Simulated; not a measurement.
**ReB$_{2}$: do energies and stresses tell the same story?**

Method: DFT PBEsol, scalar-relativistic, plane waves, PAW.

Plane waves to 420 eV, a k mesh through Γ of 12×12×6 on the computed 6-atom cell and Gaussian smearing (0.10 eV); no spin polarisation.

Relaxed cell: P6_3/mmc, a = 2.889 Å, b = 2.889 Å, c = 7.457 Å, α = 90.00°, β = 90.00°, γ = 120.00°, 6 atoms in the primitive cell. Whether it is the stable form of this composition wasn't checked.

Energies at zero smearing and pressures from the stress tensor, at volumes with shape and atoms relaxed:
| V (Å³/atom) | E − E(first) (meV/atom) | P (GPa) |
| --- | --- | --- |
| 8.447 | 0.00 | 24.49 |
| 8.717 | -29.82 | 11.30 |
| 8.986 | -39.08 | -0.01 |
| 9.256 | -30.69 | -9.70 |
| 9.525 | -7.16 | -18.00 |

Q: Check P = −dE/dV between neighbouring volumes, and get the bulk modulus from the pressures alone.

A: With 1 eV/Å³ = 160.2 GPa:
| middle V (Å³/atom) | −ΔE/ΔV (GPa) | mean P (GPa) |
| --- | --- | --- |
| 8.582 | 17.725 | 17.893 |
| 8.851 | 5.501 | 5.646 |
| 9.121 | -4.988 | -4.856 |
| 9.391 | -13.981 | -13.852 |

The two differ by 0.17 GPa at most. The mean of two end pressures misses the average over a step by about ΔV² P″/12, up to 0.17 GPa here; with that taken off 0.02 GPa remains. Around V = 8.986 Å³/atom, the two neighbours give B = −V ΔP/ΔV = 8.986 × 21.00 / 0.539 = 350.0 GPa, against B0 = 348.8 GPa from the Birch–Murnaghan fit of the energies.

Spin–orbit coupling is left out, which can shift energies with elements as heavy as these.

Wall time of the runs with 6 atoms in the input, where recorded: PBEsol fixed-volume relaxation (7 runs), 6.2 to 8 s each; PBEsol cell relaxation, 9.9 s; PBEsol single point, 28 s. They ran on 2 threads of Intel Xeon 6975P-C (Granite Rapids). The times give a sense of scale, and aren't a controlled comparison. The hosts were shared with other jobs. The program was a development build.
